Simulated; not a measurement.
A plane-wave DFT run (scalar-relativistic PAW potentials unless the input names others): input and command.

```yaml
crystal:
  lattice:
    - [3.1807290383, 0.0, 0.0]
    - [-1.5903645192, 2.7545921497, 0.0]
    - [0.0, 0.0, 26.0374811347]
  atoms:
    - { symbol: "N", position: [0.0, 0.0, 0.2880462961] }
    - { symbol: Ga, position: [0.3333333333, 0.6666666667, 0.3129820259] }
    - { symbol: "N", position: [0.3333333333, 0.6666666667, 0.3877892156] }
    - { symbol: Ga, position: [0.6666666667, 0.3333333333, 0.4127249454] }
    - { symbol: "N", position: [0.6666666667, 0.3333333333, 0.4875321351] }
    - { symbol: Ga, position: [0.0, 0.0, 0.5124678649] }
    - { symbol: "N", position: [0.0, 0.0, 0.5872750546] }
    - { symbol: Ga, position: [0.3333333333, 0.6666666667, 0.6122107844] }
    - { symbol: "N", position: [0.3333333333, 0.6666666667, 0.6870179741] }
    - { symbol: Ga, position: [0.6666666667, 0.3333333333, 0.7119537039] }
basis:
  ecutwfc: 420
kpoints:
  mp_grid: { grid: [9, 9, 1] }
hamiltonian:
  xc: pbe
scf:
  occupations: { method: gaussian, width: 0.05 }
  max_iter: 75
output:
  forces: true
  eigenvalues: true
  stres: true
efield:
  axis: 3
  dipole_correction: true
  ramp_width: 0.04
```

```bash
dft run input.yaml --threads 1 --pin off --max-ram 2560MiB --backend cpu --events-out ev --progress --plain --runs-dir out
```

Question: What will the program do with this input?

Answer: The program refuses it, because of a misspelt key (the key output.stress typed as stres). With the key spelt rightly it is accepted.

Abridged log:
```
Error: YAML parse error: error: line 29 column 3: unknown field `stres`, expected one of write_density, write_potential, write_potential_components, volumetric_format, write_bands, fatbands, populations, hubbard, elf, band_densities, bader, dos, optics, efg, charged_corrections, wannier, polarization, topological_invariants, transmission, current_voltage, crpa, pair_interaction, rpa_energy, embedding, core_levels, xc_energy_on_converged_density, boltztrap, local_orbitals, orbitals, eigenstates, states_by_energy, atomic_orbital_hamiltonian, active_space, given_orbital_levels, support_matrices,  ...
  --> <input>:29:3
   |
27 |   forces: true
28 |   eigenvalues: true
29 |   stres: true
   |   ^ unknown field `stres`, expected one of write_density, write_potential, write_potential_components, volumetric_format, write_bands, fatbands, populations, hubbard, elf, band_densities, bader, dos, optics, efg, charged_corrections, wannier, polarization, topological_invariants, transmission, current_voltage, crpa, pair_interaction, rpa_energy, embedding, core_levels, xc_energy_on_converged_density, boltztrap, local_orbitals, orbitals, eigenstates, states_by_energy, atomic_orbital_hamiltonian, active_space, given_orbital_levels, support_matrices, forces, stress, cutoff_correction, eigenv ...
30 | efield:
31 |   axis: 3
   |
```